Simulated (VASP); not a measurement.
## SnO2: relaxation of cell and atoms with PBE

Crystal: SnO2.

```
Sn O
1.0
     4.73800    0.00000    0.00000
     0.00000    4.73800    0.00000
     0.00000    0.00000    3.18650
Sn O
2 4
Direct
  0.00000 0.00000 0.00000
  0.50000 0.50000 0.50000
  0.30710 0.30710 0.00000
  0.19290 0.80710 0.50000
  0.69290 0.69290 0.00000
  0.80710 0.19290 0.50000
```

* Program: VASP 6.6.1
* Task: relaxation of cell and atoms
* Functional: PBE
* Potentials or basis: VASP PAW PBE potentials, release 64 (Sn_d, O)
* Cutoff: 520 eV
* k mesh: 6 × 6 × 8
* Occupations: gaussian, width 0.1 eV
* Spin: no spin polarisation
* Further INCAR settings: ALGO = Normal; EDIFF = 1e-06; IBRION = 2; EDIFFG = -0.01; NSW = 90; ISIF = 3

```
Relaxed volume                         : 12.62 Å³/atom
Relaxed cell                           : a = 4.831 Å, b = 4.831 Å, c = 3.244 Å, α = 90.00°, β = 90.00°, γ = 90.00°
Space group after relaxing (to 0.05 Å) : P4_2/mnm (No. 136)
Energy gained by relaxing              : 24.3 meV/atom
Ionic steps                            : 7
Pressure after relaxing                : -0.1 GPa
Band gap on the k mesh                 : 0.63 eV, direct
```

Step by step:
| step | energy change (eV) | largest force (eV/Å) | pressure (GPa) | volume (Å³) |
| --- | --- | --- | --- | --- |
| 1 | 0.0000 | 0.2945 | 11.81 | 71.53 |
| 2 | 0.0748 | 0.3651 | -11.06 | 81.02 |
| 3 | -0.1438 | 0.0642 | -0.03 | 75.54 |
| 4 | -0.1438 | 0.0582 | 0.19 | 75.46 |
| 5 | -0.1454 | 0.0037 | 0.07 | 75.60 |
| 6 | -0.1456 | 0.0178 | 0.04 | 75.66 |
| 7 | -0.1456 | 0.0011 | -0.08 | 75.69 |

Final structure:
```
CELL_PARAMETERS angstrom
4.83086 0.00000 0.00000
0.00000 4.83086 0.00000
0.00000 0.00000 3.24352
ATOMIC_POSITIONS crystal
Sn 0.00000 0.00000 0.00000
Sn 0.50000 0.50000 0.50000
O 0.30656 0.30656 0.00000
O 0.19344 0.80656 0.50000
O 0.69344 0.69344 0.00000
O 0.80656 0.19344 0.50000
```

Levels at points of the mesh, in eV from the valence-band top:
```
           k point  band 22  band 23  band 24  band 25  band 26  band 27  band 28  band 29  band 30  band 31
(0.00, 0.00, 0.00)    -1.26    -1.26    -0.74    -0.74     0.00     0.63     5.65     6.04     6.04    10.08
(0.50, 0.00, 0.00)    -1.89    -1.21    -1.21    -0.60    -0.60     3.85     3.85     6.78     6.78    10.37
(0.50, 0.50, 0.00)    -1.87    -1.33    -1.33    -0.85    -0.85     4.24     4.24     7.13     7.13    10.46
(0.00, 0.00, 0.50)    -2.57    -1.52    -1.52    -1.18    -1.18     5.55     5.55     9.34     9.34    10.27
(0.50, 0.00, 0.50)    -1.66    -1.01    -1.01    -0.75    -0.75     5.81     5.81     7.58     7.58    10.54
(0.50, 0.50, 0.50)    -2.43    -0.91    -0.91    -0.78    -0.78     4.32     4.32     8.60     8.60    10.53
```

It took 4.3 min on 1 thread of Intel(R) Xeon(R) Platinum 8488C (Sapphire Rapids) (shared host), peak memory 0.24 GiB.

Caveat: spin-orbit coupling is left out, which moves the levels of the heavy elements. Zero-point motion and thermal expansion aren't in these numbers.
